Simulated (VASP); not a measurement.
# TaN (P6_3/mmc) in VASP: notebook

Runs on TaN. Level: PBEsol+U. Tasks: single point.

All numbers are computed with VASP 6.6.1; they aren't measurements. Logs are shortened: lines on timing, memory, paths and dates and some standing lists are left out, and cuts for length are marked.

### 1 The crystal as given

The structure is hexagonal, space group P6_3/mmc (No. 194). Conventional cell: a = 3.048 Å, b = 3.048 Å, c = 4.918 Å, α = 90.00°, β = 90.00°, γ = 120.00°. Around Ta (site symmetry -3m) lie 6 N at 2.15 Å and 2 Ta at 2.46 Å. N (site symmetry -6m2) has 6 Ta at 2.15 Å as nearest neighbours.

### 2 Single point, PBEsol+U, collinear spin, ferromagnetic start

Contents of INCAR:

```
PREC = Accurate ; ENCUT = 520
EDIFF = 1E-7 ; ISMEAR = 0
SIGMA = 0.05 ; LREAL = False
LASPH = True ; NELM = 100
ALGO = Normal ; ISIF = 2
LWAVE = False ; LCHARG = False
ISPIN = 2 ; MAGMOM = 0.5 0.5 0 0
LORBIT = 11 ; LMAXMIX = 4
LDAU = True ; LDAUTYPE = 2
LDAUL = 2 -1 ; LDAUU = 2 0
LDAUJ = 0 0 ; LDAUPRINT = 1
GGA = PS ; NBANDS = 28
```

Contents of KPOINTS:

```
Automatic mesh
0
Gamma
  8 8 5
```

Contents of POSCAR:

```
TaN
1.0
    3.0480018400      0.0000000000      0.0000000000
   -1.5240009200      2.6396470300      0.0000000000
    0.0000000000      0.0000000000      4.9179997800
Ta N
2 2
Direct
    0.0000000000      0.0000000000      0.0000000000
    0.0000000000      0.0000000000      0.5000000000
    0.3333333333      0.6666666667      0.2500000000
    0.6666666667      0.3333333333      0.7500000000
```

Potentials or basis: VASP PAW PBE potentials, release 64 (Ta_pv, N).

Command:

```console
$ cat potpaw_PBE.64/Ta_pv/POTCAR potpaw_PBE.64/N/POTCAR > POTCAR
$ mpirun -np 1 vasp_std > vasp.out
```

OUTCAR:

```text
PREC = Accurate
   ENCUT = 520
   EDIFF = 1E-7
   ISMEAR = 0
   LREAL = False
   LASPH = True
   NELM = 100
   ISIF = 2
   ISPIN = 2
   LORBIT = 11
   GGA = PS

 ion  position               nearest neighbor table
   1  0.000  0.000  0.000-   3 2.15   4 2.15   4 2.15   3 2.15   4 2.15   3 2.15   2 2.46   2 2.46

   2  0.000  0.000  0.500-   3 2.15   4 2.15   4 2.15   3 2.15   4 2.15   3 2.15   1 2.46   1 2.46

   3  0.333  0.667  0.250-   1 2.15   2 2.15   1 2.15   2 2.15   1 2.15   2 2.15
   4  0.667  0.333  0.750-   1 2.15   2 2.15   1 2.15   2 2.15   1 2.15   2 2.15

  LATTYP: Found a hexagonal cell.
 ALAT       =     3.0480018400
 C/A-ratio  =     1.6135160142

  Lattice vectors:

 A1 = (   3.0480018400,   0.0000000000,   0.0000000000)
 A2 = (  -1.5240009200,   2.6396470300,   0.0000000000)
 A3 = (   0.0000000000,   0.0000000000,   4.9179997800)

Analysis of symmetry for initial positions (statically):
=====================================================================
 Subroutine PRICEL returns:
 Original cell was already a primitive cell.

 Routine SETGRP: Setting up the symmetry group for a
 hexagonal supercell.

 Subroutine GETGRP returns: Found 24 space group operations
 (whereof 12 operations were pure point group operations)
 out of a pool of 24 trial point group operations.

The static configuration has the point symmetry D_3d.
 The point group associated with its full space group is D_6h.

Analysis of symmetry for dynamics (positions and initial velocities):
=====================================================================
 Subroutine PRICEL returns:
 Original cell was already a primitive cell.

 Routine SETGRP: Setting up the symmetry group for a
 hexagonal supercell.

 Subroutine GETGRP returns: Found 24 space group operations
 (whereof 12 operations were pure point group operations)
 out of a pool of 24 trial point group operations.

The dynamic configuration has the point symmetry D_3d.
 The point group associated with its full space group is D_6h.

Analysis of structural, dynamic, and magnetic symmetry:
=====================================================================
 Subroutine PRICEL returns:
 Original cell was already a primitive cell.

 Routine SETGRP: Setting up the symmetry group for a
 hexagonal supercell.

 Subroutine GETGRP returns: Found 24 space group operations
 (whereof 12 operations were pure point group operations)
 out of a pool of 24 trial point group operations.

The overall configuration has the point symmetry D_3d.
 The point group associated with its full space group is D_6h.

 Subroutine INISYM returns: Found 24 space group operations
 (whereof 12 operations are pure point group operations),
 and found     1 'primitive' translations

----------------------------------------------------------------------------------------

                                     Primitive cell

  volume of cell :      39.5685

  direct lattice vectors                    reciprocal lattice vectors
     3.048001840  0.000000000  0.000000000     0.328083791  0.189419265  0.000000000
    -1.524000920  2.639647030  0.000000000     0.000000000  0.378838530  0.000000000
     0.000000000  0.000000000  4.917999780     0.000000000  0.000000000  0.203334698

  length of vectors
     3.048001840  3.048001845  4.917999780     0.378838530  0.378838530  0.203334698

  position of ions in fractional coordinates (direct lattice)
     0.000000000  0.000000000  0.000000000
     0.000000000  0.000000000  0.500000000
     0.333333333  0.666666667  0.250000000
     0.666666667  0.333333333  0.750000000

  ion indices of the primitive-cell ions
   primitive index   ion index
                 1           1
                 2           2
                 3           3
                 4           4

----------------------------------------------------------------------------------------
[... 90 lines left out ...]
     AMIX_MAG =   1.60;   BMIX_MAG =  1.00
  volume/ion in A,a.u.               =       9.89        66.76
  Fermi-wavevector in a.u.,A,eV,Ry     =   1.525252  2.882309 31.652511  2.326394
  Thomas-Fermi vector in A             =   2.633448
   LORBIT       =     11    0 simple, 1 ext, 2 COOP (PROOUT), +10 PAW based schemes
 LDA+U is selected, type is set to LDAUTYPE =  2
   angular momentum for each species LDAUL =     2   -1
   U (eV)           for each species LDAUU =   2.0  0.0
   J (eV)           for each species LDAUJ =   0.0  0.0
   GGA     = PS    functional components
   LHFCALC =     F    Hartree Fock is set to
   AEXX    =    0.0000 exact exchange contribution
   IVDW    =     0    specifies the selected vdW correction
   LEPSILON=     F    determine dielectric tensor
   LRPA    =     F    only Hartree local field effects (RPA)
 spin polarized calculation
 Gauss-broadening in eV      SIGMA  =   0.05
  energy-cutoff  :      520.00
  volume of cell :       39.57
 maximum number of plane-waves:      1092
 NGX is ok and might be reduce to    24
   NGX = 11   NGY = 11   NGZ = 19

atom =   1  type =  1  l = 2

 onsite density matrix

spin component  1

  0.2296  0.0000  0.0000  0.0102  0.0000
  0.0000  0.2626  0.0000 -0.0000  0.0102
  0.0000  0.0000  0.3805 -0.0000  0.0000
  0.0102 -0.0000 -0.0000  0.2626  0.0000
  0.0000  0.0102  0.0000  0.0000  0.2296

spin component  2

  0.2295  0.0000  0.0000  0.0102  0.0000
  0.0000  0.2625  0.0000 -0.0000  0.0102
  0.0000  0.0000  0.3804 -0.0000  0.0000
  0.0102 -0.0000 -0.0000  0.2625  0.0000
  0.0000  0.0102  0.0000  0.0000  0.2295

 occupancies and eigenvectors

  o =  0.2266  v =  0.0000  0.0000  0.0000  0.0000  0.0000  0.9621  0.0000  0.0000 -0.2727 -0.0000      0.0000  0.0000  0.0000  0.0000  0.0000  0.0000  0.0000  0.0000  0.0000  0.0000
  o =  0.2266  v =  0.0000  0.0000  0.0000  0.0000  0.0000 -0.0000  0.2727  0.0000  0.0000 -0.9621      0.0000  0.0000  0.0000  0.0000  0.0000  0.0000  0.0000  0.0000  0.0000  0.0000
  o =  0.2267  v =  0.9616  0.0000  0.0000 -0.2745 -0.0000  0.0000  0.0000  0.0000  0.0000  0.0000      0.0000  0.0000  0.0000  0.0000  0.0000  0.0000  0.0000  0.0000  0.0000  0.0000
  o =  0.2267  v = -0.0000  0.2745  0.0000  0.0000 -0.9616  0.0000  0.0000  0.0000  0.0000  0.0000      0.0000  0.0000  0.0000  0.0000  0.0000  0.0000  0.0000  0.0000  0.0000  0.0000
  o =  0.2654  v =  0.0000  0.0000  0.0000  0.0000  0.0000 -0.2727 -0.0000  0.0000 -0.9621 -0.0000      0.0000  0.0000  0.0000  0.0000  0.0000  0.0000  0.0000  0.0000  0.0000  0.0000
  o =  0.2654  v =  0.0000  0.0000  0.0000  0.0000  0.0000  0.0000 -0.9621  0.0000  0.0000 -0.2727      0.0000  0.0000  0.0000  0.0000  0.0000  0.0000  0.0000  0.0000  0.0000  0.0000
  o =  0.2655  v = -0.2745 -0.0000  0.0000 -0.9616 -0.0000  0.0000  0.0000  0.0000  0.0000  0.0000      0.0000  0.0000  0.0000  0.0000  0.0000  0.0000  0.0000  0.0000  0.0000  0.0000
  o =  0.2655  v =  0.0000 -0.9616  0.0000  0.0000 -0.2745  0.0000  0.0000  0.0000  0.0000  0.0000      0.0000  0.0000  0.0000  0.0000  0.0000  0.0000  0.0000  0.0000  0.0000  0.0000
  o =  0.3804  v =  0.0000  0.0000  0.0000  0.0000  0.0000 -0.0000 -0.0000 -1.0000  0.0000 -0.0000      0.0000  0.0000  0.0000  0.0000  0.0000  0.0000  0.0000  0.0000  0.0000  0.0000
  o =  0.3805  v = -0.0000 -0.0000 -1.0000  0.0000 -0.0000  0.0000  0.0000  0.0000  0.0000  0.0000      0.0000  0.0000  0.0000  0.0000  0.0000  0.0000  0.0000  0.0000  0.0000  0.0000

atom =   2  type =  1  l = 2

 onsite density matrix

spin component  1

  0.2296 -0.0000  0.0000 -0.0102 -0.0000
 -0.0000  0.2626 -0.0000 -0.0000 -0.0102
  0.0000 -0.0000  0.3805  0.0000  0.0000
 -0.0102 -0.0000  0.0000  0.2626 -0.0000
 -0.0000 -0.0102  0.0000 -0.0000  0.2296

spin component  2

  0.2295 -0.0000  0.0000 -0.0102 -0.0000
 -0.0000  0.2625 -0.0000 -0.0000 -0.0102
  0.0000 -0.0000  0.3804  0.0000  0.0000
 -0.0102 -0.0000  0.0000  0.2625 -0.0000
 -0.0000 -0.0102  0.0000 -0.0000  0.2295

 occupancies and eigenvectors

  o =  0.2266  v =  0.0000  0.0000  0.0000  0.0000  0.0000  0.9621  0.0000 -0.0000  0.2727  0.0000      0.0000  0.0000  0.0000  0.0000  0.0000  0.0000  0.0000  0.0000  0.0000  0.0000
  o =  0.2266  v =  0.0000  0.0000  0.0000  0.0000  0.0000  0.0000 -0.2727  0.0000  0.0000 -0.9621      0.0000  0.0000  0.0000  0.0000  0.0000  0.0000  0.0000  0.0000  0.0000  0.0000
  o =  0.2267  v =  0.9616  0.0000 -0.0000  0.2745  0.0000  0.0000  0.0000  0.0000  0.0000  0.0000      0.0000  0.0000  0.0000  0.0000  0.0000  0.0000  0.0000  0.0000  0.0000  0.0000
  o =  0.2267  v =  0.0000 -0.2745  0.0000  0.0000 -0.9616  0.0000  0.0000  0.0000  0.0000  0.0000      0.0000  0.0000  0.0000  0.0000  0.0000  0.0000  0.0000  0.0000  0.0000  0.0000
  o =  0.2654  v =  0.0000  0.0000  0.0000  0.0000  0.0000  0.2727  0.0000  0.0000 -0.9621 -0.0000      0.0000  0.0000  0.0000  0.0000  0.0000  0.0000  0.0000  0.0000  0.0000  0.0000
  o =  0.2654  v =  0.0000  0.0000  0.0000  0.0000  0.0000  0.0000 -0.9621 -0.0000 -0.0000  0.2727      0.0000  0.0000  0.0000  0.0000  0.0000  0.0000  0.0000  0.0000  0.0000  0.0000
  o =  0.2655  v =  0.2745  0.0000  0.0000 -0.9616 -0.0000  0.0000  0.0000  0.0000  0.0000  0.0000      0.0000  0.0000  0.0000  0.0000  0.0000  0.0000  0.0000  0.0000  0.0000  0.0000
  o =  0.2655  v =  0.0000 -0.9616 -0.0000 -0.0000  0.2745  0.0000  0.0000  0.0000  0.0000  0.0000      0.0000  0.0000  0.0000  0.0000  0.0000  0.0000  0.0000  0.0000  0.0000  0.0000
  o =  0.3804  v =  0.0000  0.0000  0.0000  0.0000  0.0000 -0.0000  0.0000 -1.0000 -0.0000 -0.0000      0.0000  0.0000  0.0000  0.0000  0.0000  0.0000  0.0000  0.0000  0.0000  0.0000
  o =  0.3805  v = -0.0000  0.0000 -1.0000 -0.0000 -0.0000  0.0000  0.0000  0.0000  0.0000  0.0000      0.0000  0.0000  0.0000  0.0000  0.0000  0.0000  0.0000  0.0000  0.0000  0.0000

 number of electron      32.0000002 magnetization       0.0014892

 Free energy of the ion-electron system (eV)
  ---------------------------------------------------
  ext. energy  EPLUGINS =         0.00000000
  ---------------------------------------------------
  free energy    TOTEN  =       -40.38823434 eV

  energy without entropy =      -40.38322789  energy(sigma->0) =      -40.38573112

 E-fermi :  10.0039     XC(G=0): -13.9088

 val. band max:        9.9996827508   @ k =   0.2500   0.1250   0.4000
 cond. band min:      10.0301566496   @ k =   0.3750   0.1250   0.2000
 fundamental gap:      0.0304738988
 Fermi energy:        10.0038886968

 spin component 1

 k-point     1 :       0.0000    0.0000    0.0000
  band No.  band energies     occupation
      1     -27.4982      1.00000
      2     -25.6747      1.00000
      3     -25.6747      1.00000
      4     -25.2988      1.00000
      5     -25.2988      1.00000
      6     -24.4580      1.00000
[... 1481 lines left out ...]
     27      21.6542      0.00000
     28      21.9883      0.00000

 [... further k-points ...]

------------------------ aborting loop because EDIFF is reached ----------------------------------------

  FORCE on cell =-STRESS in cart. coord.  units (eV):
  Direction    XX          YY          ZZ          XY          YZ          ZX
  --------------------------------------------------------------------------------------
  -------------------------------------------------------------------------------------
  Total        6.8729499      6.8729499     28.6417287      0.0000000      0.0000000      0.0000000
  in kB      278.2942117    278.2942129   1159.7388934      0.0000000      0.0000000      0.0000000
  external PRESSURE =     572.1091060 kB  Pullay stress =       0.0000000 kB

 VOLUME and BASIS-vectors are now :
 -----------------------------------------------------------------------------
  energy-cutoff  :      520.00
  volume of cell :       39.57
      direct lattice vectors                 reciprocal lattice vectors
     3.048001840  0.000000000  0.000000000     0.328083791  0.189419265  0.000000000
    -1.524000920  2.639647030  0.000000000     0.000000000  0.378838530  0.000000000
     0.000000000  0.000000000  4.917999780     0.000000000  0.000000000  0.203334698

 POSITION                                       TOTAL-FORCE (eV/Angst)
 -----------------------------------------------------------------------------------
      0.00000      0.00000      0.00000        -0.000000      0.000000     -0.000000
      0.00000      0.00000      2.45900        -0.000000      0.000000     -0.000000
     -0.00000      1.75976      1.22950        -0.000000      0.000000     -0.000000
      1.52400      0.87988      3.68850         0.000000     -0.000000      0.000000
 -----------------------------------------------------------------------------------
    total drift:                               -0.000000      0.000000      0.000000

  FREE ENERGIE OF THE ION-ELECTRON SYSTEM (eV)
  ---------------------------------------------------
  free  energy   TOTEN  =       -40.3882343433 eV

  energy  without entropy=      -40.3832278896  energy(sigma->0) =      -40.38573112

 total charge

# of ion       s       p       d       tot
------------------------------------------
    1        0.336   6.305   2.670   9.312
    2        0.336   6.305   2.670   9.312
    3        1.232   2.584   0.000   3.816
    4        1.232   2.584   0.000   3.816
--------------------------------------------------
tot          3.136  17.779   5.340  26.255

 magnetization (x)

# of ion       s       p       d       tot
------------------------------------------
    1        0.000   0.000   0.000   0.001
    2        0.000   0.000   0.000   0.001
    3        0.000   0.000   0.000   0.000
    4        0.000   0.000   0.000   0.000
--------------------------------------------------
tot          0.000   0.000   0.001   0.001
```

It took 43 s on 1 thread of Intel Xeon Platinum 8559C (Emerald Rapids), shared host; peak memory 0.2 GiB.

What came out:

```yaml
Free_energy: -40.3882 eV
Pressure: 57.2 GPa
Band_gap_on_the_k_mesh: none (metal or under the smearing width)
Net_moment: 0.00 μB per cell
Valence_electrons_inside_the_program's_atomic_spheres: Ta 9.31; N 3.82
```

Eigenvalues of the final occupation matrices:
| site | spin | trace | eigenvalues |
| --- | --- | --- | --- |
| site 1 d | 1 | 1.36 | 0.23 0.23 0.27 0.27 0.38 |
| site 1 d | 2 | 1.36 | 0.23 0.23 0.27 0.27 0.38 |
| site 2 d | 1 | 1.36 | 0.23 0.23 0.27 0.27 0.38 |
| site 2 d | 2 | 1.36 | 0.23 0.23 0.27 0.27 0.38 |

Caveat: the pressure on the cell as given is tens of GPa; the PAW data sets were made with another functional, which shifts forces and pressure a little.

### 3 Single point, PBEsol+U, collinear spin, antiferromagnetic start

Changes to INCAR since step 2:

```diff
@@ -6,3 +6,3 @@
 LWAVE = False ; LCHARG = False
-ISPIN = 2 ; MAGMOM = 0.5 0.5 0 0
+ISPIN = 2 ; MAGMOM = 0.5 -0.5 0 0
 LORBIT = 11 ; LMAXMIX = 4
```

KPOINTS is that of step 2.

POSCAR is that of step 2.

Potentials or basis: VASP PAW PBE potentials, release 64 (Ta_pv, N).

Command:

```console
$ cat potpaw_PBE.64/Ta_pv/POTCAR potpaw_PBE.64/N/POTCAR > POTCAR
$ mpirun -np 1 vasp_std > vasp.out
```

Run time: 33 s. Hardware: 1 thread of Intel Xeon Platinum 8559C (Emerald Rapids), shared host; peak memory 0.2 GiB.

Results (log left out):

```yaml
Free_energy: -40.3882 eV
Pressure: 57.2 GPa
Band_gap_on_the_k_mesh: none (metal or under the smearing width)
Net_moment: 0.00 μB per cell
Valence_electrons_inside_the_program's_atomic_spheres: Ta 9.31; N 3.82
```

Stress tensor (GPa, compression positive):
```
 27.83   0.00   0.00
  0.00  27.83   0.00
  0.00   0.00 115.97
```

Levels at points of the mesh, in eV from the Fermi level:
Spin up:
| k point | band 13 | band 14 | band 15 | band 16 | band 17 | band 18 | band 19 | band 20 |
| --- | --- | --- | --- | --- | --- | --- | --- | --- |
| (0.00, 0.00, 0.00) | -3.78 | -3.78 | -3.76 | -1.83 | -1.83 | -0.56 | -0.56 | 2.60 |
| (0.50, 0.00, 0.00) | -5.33 | -5.27 | -4.54 | 0.20 | 1.50 | 2.50 | 3.99 | 4.73 |
Spin down:
| k point | band 12 | band 13 | band 14 | band 15 | band 16 | band 17 | band 18 | band 19 | band 20 | band 21 |
| --- | --- | --- | --- | --- | --- | --- | --- | --- | --- | --- |
| (0.00, 0.00, 0.00) | -5.40 | -3.78 | -3.78 | -3.76 | -1.83 | -1.83 | -0.56 | -0.56 | 2.60 | 4.06 |
| (0.50, 0.00, 0.00) | -5.95 | -5.33 | -5.27 | -4.54 | 0.20 | 1.50 | 2.50 | 3.99 | 4.73 | 5.28 |

Eigenvalues of the final occupation matrices:
```tsv
site	spin	trace	eigenvalues
site 1 d	1	1.36	0.23 0.23 0.27 0.27 0.38
site 1 d	2	1.36	0.23 0.23 0.27 0.27 0.38
site 2 d	1	1.36	0.23 0.23 0.27 0.27 0.38
site 2 d	2	1.36	0.23 0.23 0.27 0.27 0.38
```

Caveat: the pressure on the cell as given is tens of GPa; the PAW data sets were made with another functional, which shifts forces and pressure a little.
